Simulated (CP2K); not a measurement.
The system is TiAs.

```
CELL_PARAMETERS angstrom
3.68019 0.00000 0.00000
-1.84009 3.18714 0.00000
0.00000 0.00000 6.02367
ATOMIC_POSITIONS crystal
As 0.33333 0.66667 0.25000
As 0.66667 0.33333 0.75000
Ti 0.00000 0.00000 0.00000
Ti 0.00000 0.00000 0.50000
```

The cell is a database's computed one.

* Program: CP2K 2026.2
* Task: single point
* Functional: PBE
* Potentials or basis: POTENTIAL_UZH As GTH-PBE-q5, Ti GTH-PBE-q12; TZVP-MOLOPT-PBE-GTH basis
* Density cutoff: 6123 eV
* k mesh: 8 × 8 × 5
* Occupations: fermi-dirac, width 0.05 eV
* Spin: no spin polarisation

On this cell: pressure 1.9 GPa; largest force under 0.003 eV/Å; band gap on the k mesh none (metal or under the smearing width).

The same run follows on a disturbed copy (atoms moved at random, drawn with an rms of 0.05 Å):

```
CELL_PARAMETERS angstrom
3.68019 0.00000 0.00000
-1.84009 3.18714 0.00000
0.00000 0.00000 6.02367
ATOMIC_POSITIONS crystal
As 0.34565 0.66954 0.24646
As 0.68048 0.34792 0.75320
Ti 0.99126 0.99308 0.99752
Ti 0.00378 0.00674 0.48263
```

**Question.** What does the disturbed cell give?

**Answer.** The energy (extrapolated to zero smearing) moves by +21.1 meV/atom; pressure 2.5 GPa; largest force 1.021 eV/Å; band gap on the k mesh none (metal or under the smearing width).

Forces in eV/Å, atoms in the order of the input:
```
As  -0.450 -0.053 -0.183
As  -0.197 -0.413 -0.664
Ti   0.422  0.479 -0.120
Ti   0.221 -0.009  0.997
```

Stress tensor (GPa, compression positive):
```
1.38 0.50 0.06
0.50 2.55 0.16
0.06 0.16 3.53
```

Caveats: the basis of atomic orbitals isn't converged, which shifts pressures, moduli and gaps.

Timing: of two timed runs behind this (PBE single point; inputs of 4 atoms), the shorter took 2.2 min of wall time and the longer 3.4 min, on one thread of Intel Xeon at 2.7 GHz. Launch command: `OMP_NUM_THREADS=1 cp2k.psmp -i tias_scf.inp -o tias_scf.out`. The hosts were shared with other jobs, which can slow a run.
